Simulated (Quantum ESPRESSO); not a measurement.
SmAs under changes of volume

One of the cells (25.947 Å³/atom); the others are scaled copies at fixed shape and fractional positions:

```
Sm As
1.0
     0.00000    2.96050    2.96050
     2.96050    0.00000    2.96050
     2.96050    2.96050    0.00000
Sm As
1 1
Direct
  0.00000 0.00000 0.00000
  0.50000 0.50000 0.50000
```

```yaml
Program: Quantum ESPRESSO 7.5
Functional: rev-vdW-DF2
Potentials_or_basis: SSSP 1.3 efficiency PBE
Cutoff: 748 eV
Density_cutoff: 5987 eV
k_mesh: 6 × 6 × 6
Occupations: fermi-dirac, width 0.05 eV
Spin: collinear spin, ferromagnetic start
Starting_moments: "[5.0, 0.0] μB"
```

| volume (Å³/atom) | energy over the lowest point (meV/atom) | pressure (GPa) |
| --- | --- | --- |
| 24.391 | 45.84 | 6.7 |
| 24.910 | 27.25 | 5.0 |
| 25.429 | 13.81 | 3.5 |
| 25.947 | 5.08 | 2.2 |
| 26.466 | ? | ? |
| 26.985 | 0.00 | -0.2 |
| 27.504 | 2.85 | -1.3 |

Question: What does the run at 26.466 Å³/atom give?

Answer: Energy over the lowest point 0.62 meV/atom; pressure 0.9 GPa.

Worked out: A Birch-Murnaghan fit of order 3 (a polynomial in V^(-2/3)) to the other rows has its minimum at 26.81 Å³/atom with B0 = V·E''(V) = 58 GPa and B' = 4.0. It gives 0.61 meV/atom at 26.466 Å³/atom, against the run's 0.62, and -dE/dV = 0.8 GPa, against 0.9.

Energies are extrapolated to zero smearing.

Caveats: the potentials were made for another functional, which shifts forces and pressure; the magnetic or orbital state may not be the lowest; without U or exact exchange the f levels are misplaced, which can close gaps and shift moments and volumes.

Run times: 7 timed runs behind this (rev-vdW-DF2 single point; inputs of 2 atoms) took 2.7 to 2.9 min of wall time each (median 2.8 min), on one thread of Arm Neoverse V2. Launch command: `OMP_NUM_THREADS=1 pw.x -in pw.in > pw.out`. The hosts were shared, so the times are rough.
